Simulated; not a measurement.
This input for LaAlGe was spoiled on purpose:

```yaml
crystal:
  lattice:
    - [-2.1870405955, 2.1870405955, 7.4260830075]
    - [2.1870405955, -2.1870405955, 7.4260830075]
    - [2.1870405955, 2.1870405955, -7.4260830075]
  atoms:
    - { symbol: Xx, position: [0.7493965508, 0.7493965508, 0.0] }
    - { symbol: La, position: [0.4993965508, -0.0006034492, 0.5] }
    - { symbol: Al, position: [0.3328860269, 0.3328860269, 0.0] }
    - { symbol: Al, position: [0.0828860269, 0.5828860269, 0.5] }
    - { symbol: Ge, position: [0.1660174223, 0.1660174223, 0.0] }
    - { symbol: Ge, position: [0.9160174223, 0.4160174223, 0.5] }
basis:
  ecutwfc: 420
  ecutrho_ratio: 4
kpoints:
  mp_grid: { grid: [10, 10, 10] }
hamiltonian:
  xc: pbe
scf:
  occupations: { method: gaussian, width: 0.05 }
  max_iter: 100
output:
  forces: true
  stress: true
```

Launched as:
```sh
dft run input.yaml --threads 4 --pin off --max-ram 8192MiB --backend cpu --events-out ev --progress --plain --runs-dir out
```

Question: What is wrong with it?

Answer: An unknown element. Against the sound input: crystal.atoms[0].symbol: "La" → "Xx" (the cap on iterations is only a precaution).

What the program printed:

```
Error: YAML parse error: error: line 7 column 17: `Xx` is not an element symbol (H … Og, case-exact)
```

The input was refused before any iteration. It ran for 0.04 s on 4 threads of AMD EPYC 7R43 64-Core Processor (Zen 3), on a shared host, peak memory 0.026 GiB. The run before the change (PBE, 420 eV, 10×10×10 mesh) gave:

```tsv
run	P (GPa)	gap on the mesh (eV)	cell moment (μB)	largest force component (eV/Å)
sound	0.0	metal	–	0.003
```

The chain of runs began from a cell as deposited in COD, expanded in volume.
